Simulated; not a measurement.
# LiHO: input, output and frames of a trajectory

These are results of DFT PBE+D3(BJ), scalar-relativistic, plane waves, PAW, not measurements. The runs took a 420 eV cutoff, a shifted (0.5, 0.5, 0.5 steps) 2×2×2 mesh and Fermi–Dirac smearing (0.039 eV). The mesh is coarse. No spin polarisation.

18 atoms, starting at 1.01 times the perfect crystal's volume (space group Aem2, the cell as given, not relaxed at this level); Nosé–Hoover thermostat at 450 K, fixed cell; 140 steps of 0.5 fs. The run is short and not equilibrated.

The run converged.

Command:
```bash
dft run input.yaml --threads 4 --pin off --max-ram 5120MiB --backend cpu --events-out ev --progress --plain --runs-dir out
```

Input:
```yaml
crystal:
  lattice:
    - [0.0, 4.9521896791, 0.0]
    - [4.2936834891, -2.4760948396, -2.472176856]
    - [-4.2936834891, 0.0, -4.944353712]
  atoms:
    - { symbol: Li, position: [0.3503393267, 0.7006786533, 0.2006786533] }
    - { symbol: Li, position: [0.68367266, 0.36734532, 0.86734532] }
    - { symbol: Li, position: [0.0170059933, 0.0340119867, 0.5340119867] }
    - { symbol: Li, position: [0.18367266, 0.36734532, 0.86734532] }
    - { symbol: Li, position: [0.5170059933, 0.0340119867, 0.5340119867] }
    - { symbol: Li, position: [0.8503393267, 0.7006786533, 0.2006786533] }
    - { symbol: H, position: [0.8780972967, 0.2561945933, 0.1797464333] }
    - { symbol: H, position: [0.21143063, 0.92286126, 0.8464131] }
    - { symbol: H, position: [0.5447639633, 0.5895279267, 0.5130797667] }
    - { symbol: H, position: [0.66046519, 0.82093038, 0.89737854] }
    - { symbol: H, position: [0.9937985233, 0.4875970467, 0.5640452067] }
    - { symbol: H, position: [0.3271318567, 0.1542637133, 0.2307118733] }
    - { symbol: O, position: [0.9512310433, 0.4024620867, 0.1010502367] }
    - { symbol: O, position: [0.2845643767, 0.0691287533, 0.7677169033] }
    - { symbol: O, position: [0.61789771, 0.73579542, 0.43438357] }
    - { symbol: O, position: [0.5836231433, 0.6672462867, 0.9686581367] }
    - { symbol: O, position: [0.9169564767, 0.3339129533, 0.6353248033] }
    - { symbol: O, position: [0.25028981, 0.00057962, 0.30199147] }
basis:
  ecutwfc: 420
kpoints:
  mp_grid: { grid: [2, 2, 2], shift: [0.5, 0.5, 0.5] }
hamiltonian:
  xc: pbe
  dispersion: d3bj
scf:
  occupations: { method: fermi_dirac, width: 0.0388 }
  lower_state_search: "off"
  convergence: { dr2_threshold: 1.0e-07 }
output:
  forces: true
  stress: true
md:
  timestep: 0.5
  n_steps: 140
  ensemble: nvt_nose_hoover
  temperature: 450.0
  initial_velocities: maxwell_boltzmann
  seed: 55984
```

Output (its end):
```
...
SCF converged after 6 iterations
Free energy (F): -4742.810731 eV
Harris-Foulkes:  -4742.810731 eV  (|F-HF|=4.26e-8)
Internal energy: -4742.810731 eV  (E = F + TS)
E sigma→0 (E₀):  -4742.810731 eV
Fermi energy:    2.720428 eV
--- Per-component energies (eV) ---
  E_band       = -770.465239
  E_kinetic    = 1280.363668
  E_local      = -3709.369663  (includes V_loc(G=0)·N_el)
  E_nonlocal   = 101.619993
  E_hartree    = 1289.304266
  E_xc         = -566.010233
  E_vxc        = -723.625382  (∫ρ·V_xc dr)
  E_paw        = -1081.215756  (= ΣΔE_a)
  E_vpaw       = -298.065264  (= ΣTr[D̂ρ^β])
  E_aug_tail   = 0.007516  (compensation charges beyond the density's cutoff)
  E_ewald      = -2055.435195
  E_disp       = -2.075328  (pairwise vdW)
  E_smearing   = -0.000000  (= −TS)
  E_closure    = -0.000000  (closes the sum)
  Σ components = -4742.810731   (vs F -4742.810731, Δ=0.00e0)
--- Forces (eV/Å), atoms counted from 1 ---
  atom   1  Li    -0.53928421    -0.21891046    -0.25759905
  atom   2  Li    -0.16603736    -0.66708084    -0.55250806
  atom   3  Li    -0.25730354     0.16468371    -0.19121982
  atom   4  Li    -0.01775189     0.64535970     0.27307572
  atom   5  Li    -0.10876134    -0.03467470    -0.29291640
  atom   6  Li    -0.39357524    -0.29455281     0.26024540
  atom   7  H      1.33434407    -0.22369962     0.75751481
  atom   8  H     -0.13951775    -0.09997707     0.06812136
  atom   9  H     -0.52514487     0.08758589    -0.00509492
  atom  10  H      0.41387580     0.14760597     0.00267711
  atom  11  H     -0.11033591    -0.23503765    -0.03067401
  atom  12  H      0.61370505     0.00753312    -0.03980032
  atom  13  O     -1.01955030     0.02368151    -0.87554206
  atom  14  O      0.16976686    -0.05802857    -0.03628803
  atom  15  O      0.78909302     0.00345914     0.33905787
  atom  16  O     -0.41343511     0.12629254     0.61408997
  atom  17  O      0.51139879     0.35291588     0.22871277
  atom  18  O     -0.14144859     0.27285228    -0.26188587
  max |Σ_I F_I| component: 3.75e-5 eV/Å
--- Stress (GPa, compression-positive) ---
       -0.909775       0.642520      -0.650480
        0.642479       0.285862       0.580167
       -0.650490       0.580170       0.024157
  P = ⅓ Tr σ = -0.1999 GPa (-1.999 kbar)
--- MD trajectory: 140 steps, t = 0.0 → 70.0 fs ---
  final state: T = 337.9 K   F+E_penalty+E_count = -4742.81073089 eV   E_kin = 0.742468 eV
  conserved energy: peak-to-peak 1.714e-3 eV (9.520e-5 eV/atom) over 70.0 fs
```

Frames along the run (Å, eV/Å; dE is the potential energy from the first frame):

```xyz
18
Lattice="0.000 4.952 0.000 4.294 -2.476 -2.472 -4.294 0.000 -4.944" Properties=species:S:1:pos:R:3:forces:R:3 pbc="T T T" time_fs=0.00 dE_eV=0.0000 T_K=450
Li    2.147    0.000   -2.724    0.000   -0.001   -0.031
Li   -2.147    2.476   -5.197    0.000   -0.001   -0.031
Li   -2.147    0.000   -2.724    0.000   -0.001   -0.031
Li   -2.147    0.000   -5.197    0.000    0.001   -0.033
Li   -2.147    2.476   -2.724    0.000    0.001   -0.033
Li    2.147    2.476   -2.724    0.000    0.001   -0.033
H     0.328    3.714   -1.522   -0.065    0.000    0.013
H     0.328   -1.238   -6.466   -0.065    0.000    0.013
H     0.328    1.238   -3.994   -0.065    0.000    0.013
H    -0.328    1.238   -6.466    0.065    0.000    0.013
H    -0.328    3.714   -3.994    0.065    0.000    0.013
H    -0.328    1.238   -1.522    0.065    0.000    0.013
O     1.294    3.714   -1.495    0.018    0.000    0.019
O    -3.000    1.238   -3.967    0.018    0.000    0.019
O     1.294    1.238   -3.967    0.018    0.000    0.019
O    -1.294    1.238   -6.439   -0.018    0.000    0.019
O    -1.294    3.714   -3.967   -0.018    0.000    0.019
O    -1.294    1.238   -1.495   -0.018    0.000    0.019
18
Lattice="0.000 4.952 0.000 4.294 -2.476 -2.472 -4.294 0.000 -4.944" Properties=species:S:1:pos:R:3:forces:R:3 pbc="T T T" time_fs=6.50 dE_eV=0.2914 T_K=318
Li    2.147   -0.042   -2.745   -0.365    0.274    0.039
Li   -2.100    2.560   -5.217   -0.173   -0.520    0.095
Li   -2.117    0.005   -2.728   -0.069   -0.073   -0.107
Li   -2.095   -0.027   -5.195   -0.169    0.343    0.036
Li   -2.128    2.494   -2.804   -0.119   -0.074    0.334
Li    2.155    2.467   -2.742   -0.385   -0.189    0.102
H     0.332    3.634   -1.243    1.620    0.136   -0.645
H     0.263   -1.241   -6.527   -0.057    0.033    0.178
H     0.347    1.250   -4.037   -0.676   -0.128    0.111
H    -0.348    1.258   -6.332    0.603   -0.032    0.018
H    -0.296    3.544   -4.009   -0.419    0.328    0.104
H    -0.426    1.130   -1.221    0.334    0.065   -0.383
O     1.310    3.702   -1.476   -1.599    0.003    0.448
O    -3.069    1.244   -3.975    0.425   -0.058   -0.137
O     1.298    1.228   -3.967    0.851    0.081   -0.177
O    -1.304    1.247   -6.369   -0.294   -0.001   -0.470
O    -1.254    3.742   -3.980    0.433   -0.303   -0.006
O    -1.334    1.225   -1.539    0.060    0.115    0.459
18
Lattice="0.000 4.952 0.000 4.294 -2.476 -2.472 -4.294 0.000 -4.944" Properties=species:S:1:pos:R:3:forces:R:3 pbc="T T T" time_fs=12.50 dE_eV=0.6051 T_K=176
Li    2.130   -0.067   -2.761   -0.441    0.362    0.097
Li   -2.064    2.612   -5.232   -0.193   -0.807    0.149
Li   -2.094    0.006   -2.737   -0.218   -0.132   -0.138
Li   -2.055   -0.034   -5.193   -0.364    0.484    0.030
Li   -2.117    2.507   -2.860   -0.229   -0.159    0.573
Li    2.144    2.450   -2.753   -0.480   -0.237    0.211
H     0.437    3.578   -1.102   -0.661   -0.012   -0.147
H     0.203   -1.233   -6.522    0.134    0.037    0.242
H     0.332    1.216   -4.027    0.457   -0.168    0.199
H    -0.335    1.264   -6.209   -0.394   -0.041   -0.144
H    -0.292    3.473   -3.990    0.169    0.312    0.084
H    -0.514    1.060   -1.091   -0.165    0.244   -0.901
O     1.318    3.693   -1.455    0.612    0.293   -0.271
O    -3.125    1.248   -3.986    0.558   -0.060   -0.147
O     1.306    1.221   -3.972   -0.233    0.099   -0.338
O    -1.309    1.256   -6.314    0.831    0.025   -0.625
O    -1.214    3.763   -3.992   -0.158   -0.298    0.075
O    -1.362    1.215   -1.568    0.777    0.059    1.051
18
Lattice="0.000 4.952 0.000 4.294 -2.476 -2.472 -4.294 0.000 -4.944" Properties=species:S:1:pos:R:3:forces:R:3 pbc="T T T" time_fs=19.00 dE_eV=0.6498 T_K=156
Li    2.088   -0.075   -2.774   -0.147    0.200    0.171
Li   -2.037    2.624   -5.239   -0.173   -0.771    0.242
Li   -2.081    0.000   -2.755   -0.386   -0.086   -0.126
Li   -2.033   -0.017   -5.188   -0.555    0.375    0.053
Li   -2.118    2.511   -2.891   -0.229   -0.243    0.595
Li    2.106    2.419   -2.753   -0.177   -0.027    0.275
H     0.475    3.539   -1.077   -1.581   -0.149    0.303
H     0.158   -1.211   -6.430    0.118    0.000    0.130
H     0.346    1.116   -3.951    0.522   -0.005    0.024
H    -0.336    1.257   -6.118   -0.322    0.006   -0.270
H    -0.251    3.519   -3.942    0.442    0.123    0.037
H    -0.506    1.045   -1.194    0.165    0.171   -0.413
O     1.330    3.688   -1.435    1.386    0.522   -0.852
O    -3.170    1.251   -4.000    0.806    0.002   -0.063
O     1.319    1.216   -3.984   -0.474   -0.061   -0.214
O    -1.302    1.266   -6.270    0.751   -0.031   -0.732
O    -1.174    3.778   -4.003   -0.539   -0.166    0.161
O    -1.385    1.207   -1.581    0.394    0.139    0.678
18
Lattice="0.000 4.952 0.000 4.294 -2.476 -2.472 -4.294 0.000 -4.944" Properties=species:S:1:pos:R:3:forces:R:3 pbc="T T T" time_fs=25.50 dE_eV=0.6005 T_K=181
Li    2.038   -0.072   -2.777    0.365   -0.052    0.234
Li   -2.020    2.592   -5.232   -0.245   -0.390    0.319
Li   -2.090   -0.011   -2.779   -0.456    0.036   -0.019
Li   -2.043    0.022   -5.180   -0.620    0.095    0.089
Li   -2.131    2.502   -2.887   -0.106   -0.243    0.437
Li    2.059    2.386   -2.738    0.295    0.262    0.245
H     0.405    3.526   -1.137    1.071    0.318   -0.433
H     0.155   -1.190   -6.290    0.008   -0.039   -0.042
H     0.403    1.002   -3.866   -0.574    0.035   -0.152
H    -0.336    1.251   -6.114    0.568    0.020   -0.186
H    -0.183    3.651   -3.887   -0.259    0.022   -0.084
H    -0.450    1.096   -1.448    0.434    0.031    0.184
O     1.345    3.691   -1.423   -1.336    0.013   -0.079
O    -3.195    1.255   -4.016    1.043    0.064    0.060
O     1.329    1.210   -4.002    0.302   -0.052   -0.069
O    -1.285    1.274   -6.246   -0.277   -0.130   -0.941
O    -1.138    3.786   -4.009   -0.067   -0.153    0.282
O    -1.397    1.203   -1.578   -0.144    0.163    0.154
18
Lattice="0.000 4.952 0.000 4.294 -2.476 -2.472 -4.294 0.000 -4.944" Properties=species:S:1:pos:R:3:forces:R:3 pbc="T T T" time_fs=32.00 dE_eV=0.6609 T_K=157
Li    2.009   -0.071   -2.766    0.729   -0.138    0.216
Li   -2.017    2.538   -5.206   -0.305    0.087    0.283
Li   -2.125   -0.020   -2.804   -0.350    0.103    0.163
Li   -2.088    0.067   -5.167   -0.442   -0.179    0.004
Li   -2.151    2.479   -2.857    0.046   -0.129    0.259
Li    2.028    2.368   -2.708    0.575    0.372    0.099
H     0.372    3.576   -1.267    1.206    0.255   -0.102
H     0.189   -1.184   -6.170    0.030   -0.043   -0.209
H     0.419    0.941   -3.866   -0.403    0.205   -0.327
H    -0.301    1.257   -6.205    0.190    0.006   -0.202
H    -0.146    3.789   -3.854   -0.431   -0.185   -0.125
H    -0.428    1.186   -1.673   -0.364   -0.002    0.464
O     1.350    3.699   -1.419   -1.494   -0.079   -0.223
O    -3.196    1.260   -4.031    0.980    0.079    0.222
O     1.336    1.200   -4.020   -0.060   -0.128    0.191
O    -1.263    1.280   -6.244   -0.178   -0.232   -0.853
O    -1.108    3.791   -4.009   -0.143   -0.023    0.295
O    -1.399    1.202   -1.568    0.413    0.032   -0.155
18
Lattice="0.000 4.952 0.000 4.294 -2.476 -2.472 -4.294 0.000 -4.944" Properties=species:S:1:pos:R:3:forces:R:3 pbc="T T T" time_fs=38.00 dE_eV=0.6192 T_K=180
Li    2.018   -0.076   -2.745    0.711   -0.016    0.065
Li   -2.030    2.491   -5.168   -0.207    0.404    0.111
Li   -2.176   -0.023   -2.820   -0.067    0.061    0.319
Li   -2.153    0.100   -5.155   -0.060   -0.396   -0.196
Li   -2.167    2.451   -2.815    0.167    0.039    0.136
Li    2.028    2.370   -2.676    0.548    0.294   -0.121
H     0.412    3.666   -1.365   -1.870   -0.033    0.245
H     0.228   -1.193   -6.129    0.011    0.002   -0.286
H     0.374    0.974   -3.988    0.631    0.402   -0.266
H    -0.268    1.265   -6.368   -0.684   -0.023   -0.007
H    -0.147    3.855   -3.848    0.343   -0.161    0.037
H    -0.441    1.273   -1.740   -0.344   -0.107    0.470
O     1.344    3.707   -1.425    1.543    0.046   -0.306
O    -3.174    1.266   -4.039    0.739    0.061    0.341
O     1.336    1.187   -4.032   -1.060   -0.242    0.354
O    -1.242    1.280   -6.262    0.405   -0.240   -0.776
O    -1.090    3.795   -4.004   -1.127   -0.070    0.079
O    -1.398    1.201   -1.561    0.319   -0.020   -0.198
18
Lattice="0.000 4.952 0.000 4.294 -2.476 -2.472 -4.294 0.000 -4.944" Properties=species:S:1:pos:R:3:forces:R:3 pbc="T T T" time_fs=44.50 dE_eV=0.4840 T_K=247
Li    2.067   -0.082   -2.719    0.377    0.174   -0.131
Li   -2.055    2.461   -5.121    0.035    0.556   -0.157
Li   -2.234   -0.024   -2.819    0.344   -0.023    0.365
Li   -2.226    0.114   -5.154    0.416   -0.557   -0.369
Li   -2.175    2.423   -2.762    0.247    0.205   -0.020
Li    2.057    2.388   -2.647    0.265    0.160   -0.351
H     0.367    3.774   -1.424    0.040   -0.044    0.006
H     0.252   -1.200   -6.182   -0.106    0.075   -0.186
H     0.368    1.118   -4.207   -0.026    0.058    0.116
H    -0.294    1.263   -6.568    0.019   -0.068    0.099
H    -0.143    3.862   -3.848    0.166   -0.015    0.040
H    -0.455    1.331   -1.661    0.613   -0.068    0.122
O     1.336    3.716   -1.435   -0.346   -0.067    0.136
O    -3.132    1.274   -4.041    0.407    0.024    0.377
O     1.323    1.170   -4.038   -0.291    0.127    0.260
O    -1.221    1.274   -6.298   -0.444   -0.137   -0.514
O    -1.091    3.798   -3.995   -1.152   -0.215   -0.009
O    -1.396    1.199   -1.556   -0.565   -0.186    0.216
18
Lattice="0.000 4.952 0.000 4.294 -2.476 -2.472 -4.294 0.000 -4.944" Properties=species:S:1:pos:R:3:forces:R:3 pbc="T T T" time_fs=51.00 dE_eV=0.5614 T_K=220
Li    2.138   -0.079   -2.700   -0.049    0.286   -0.201
Li   -2.078    2.463   -5.082    0.287    0.537   -0.392
Li   -2.274   -0.025   -2.797    0.632   -0.042    0.227
Li   -2.277    0.096   -5.173    0.732   -0.485   -0.288
Li   -2.169    2.406   -2.710    0.235    0.316   -0.224
Li    2.102    2.416   -2.638   -0.081    0.038   -0.443
H     0.321    3.877   -1.485    1.637   -0.370   -0.047
H     0.264   -1.179   -6.316    0.009    0.093   -0.023
H     0.405    1.283   -4.369   -0.604   -0.134    0.217
H    -0.332    1.234   -6.723    0.644   -0.071    0.010
H    -0.153    3.857   -3.847   -0.474    0.086   -0.077
H    -0.443    1.337   -1.513    0.229   -0.113   -0.096
O     1.319    3.722   -1.442   -1.880    0.193    0.200
O    -3.080    1.283   -4.033   -0.078   -0.072    0.348
O     1.299    1.155   -4.038    0.374    0.258    0.371
O    -1.210    1.265   -6.349   -1.022   -0.045   -0.156
O    -1.116    3.795   -3.985   -0.582   -0.292    0.053
O    -1.396    1.194   -1.547   -0.011   -0.182    0.521
18
Lattice="0.000 4.952 0.000 4.294 -2.476 -2.472 -4.294 0.000 -4.944" Properties=species:S:1:pos:R:3:forces:R:3 pbc="T T T" time_fs=57.50 dE_eV=0.5109 T_K=251
Li    2.209   -0.059   -2.692   -0.366    0.273   -0.178
Li   -2.085    2.497   -5.065    0.350    0.286   -0.520
Li   -2.279   -0.029   -2.762    0.584   -0.013   -0.001
Li   -2.287    0.051   -5.207    0.763   -0.100    0.058
Li   -2.150    2.407   -2.669    0.144    0.335   -0.399
Li    2.145    2.447   -2.655   -0.310   -0.095   -0.327
H     0.356    3.916   -1.587   -0.325   -0.116   -0.124
H     0.296   -1.123   -6.464    0.159    0.014    0.175
H     0.389    1.380   -4.393    0.199   -0.409    0.547
H    -0.320    1.186   -6.796   -0.114    0.055    0.377
H    -0.208    3.893   -3.857   -0.242    0.129   -0.118
H    -0.420    1.284   -1.395   -0.591   -0.154   -0.374
O     1.290    3.728   -1.443    0.171   -0.135    0.169
O    -3.029    1.291   -4.016   -0.334   -0.156    0.122
O     1.272    1.148   -4.032   -0.309    0.465    0.100
O    -1.212    1.253   -6.410   -0.147   -0.077   -0.325
O    -1.165    3.785   -3.974   -0.599   -0.255    0.099
O    -1.390    1.185   -1.524    0.969   -0.047    0.720
18
Lattice="0.000 4.952 0.000 4.294 -2.476 -2.472 -4.294 0.000 -4.944" Properties=species:S:1:pos:R:3:forces:R:3 pbc="T T T" time_fs=63.50 dE_eV=0.3819 T_K=320
Li    2.257   -0.027   -2.694   -0.516    0.116   -0.189
Li   -2.075    2.542   -5.076    0.158   -0.173   -0.570
Li   -2.253   -0.034   -2.729    0.223    0.051   -0.158
Li   -2.257    0.002   -5.238    0.510    0.340    0.310
Li   -2.124    2.424   -2.651    0.031    0.208   -0.429
Li    2.169    2.471   -2.687   -0.397   -0.223   -0.061
H     0.366    3.893   -1.698   -1.218    0.039   -0.262
H     0.350   -1.063   -6.547   -0.022   -0.065    0.214
H     0.327    1.362   -4.268    0.193   -0.258    0.295
H    -0.287    1.155   -6.756   -0.392    0.177    0.348
H    -0.292    3.975   -3.901    0.380    0.141   -0.111
H    -0.414    1.197   -1.389    0.154   -0.027   -0.253
O     1.261    3.732   -1.443    1.239   -0.328    0.209
O    -2.987    1.294   -3.997   -0.073   -0.126   -0.042
O     1.247    1.150   -4.021   -0.112    0.304    0.262
O    -1.221    1.241   -6.473    0.239   -0.075   -0.063
O    -1.227    3.770   -3.963   -0.704   -0.140    0.182
O    -1.375    1.175   -1.489    0.306    0.039    0.318
18
Lattice="0.000 4.952 0.000 4.294 -2.476 -2.472 -4.294 0.000 -4.944" Properties=species:S:1:pos:R:3:forces:R:3 pbc="T T T" time_fs=70.00 dE_eV=0.3737 T_K=338
Li    2.281    0.015   -2.707   -0.539   -0.219   -0.258
Li   -2.055    2.582   -5.120   -0.166   -0.667   -0.553
Li   -2.214   -0.035   -2.701   -0.257    0.165   -0.191
Li   -2.196   -0.032   -5.255   -0.018    0.645    0.273
Li   -2.094    2.455   -2.655   -0.109   -0.035   -0.293
Li    2.173    2.485   -2.725   -0.394   -0.295    0.260
H     0.309    3.814   -1.818    1.334   -0.224    0.758
H     0.406   -1.022   -6.560   -0.140   -0.100    0.068
H     0.272    1.264   -4.041   -0.525    0.088   -0.005
H    -0.277    1.177   -6.621    0.414    0.148    0.003
H    -0.388    4.080   -3.999   -0.110   -0.235   -0.031
H    -0.394    1.095   -1.474    0.614    0.008   -0.040
O     1.235    3.733   -1.443   -1.020    0.024   -0.876
O    -2.942    1.295   -3.976    0.170   -0.058   -0.036
O     1.221    1.159   -4.001    0.789    0.003    0.339
O    -1.232    1.227   -6.541   -0.413    0.126    0.614
O    -1.304    3.752   -3.945    0.511    0.353    0.229
O    -1.348    1.165   -1.443   -0.141    0.273   -0.262
```

Wall-clock times with 18 atoms in the input: PBE+D3(BJ) single point, 0.85 s; PBE+D3(BJ) dynamics run, 59 s. They ran on 4 threads (processor not recorded). This isn't a like-for-like benchmark. The program was a development build.
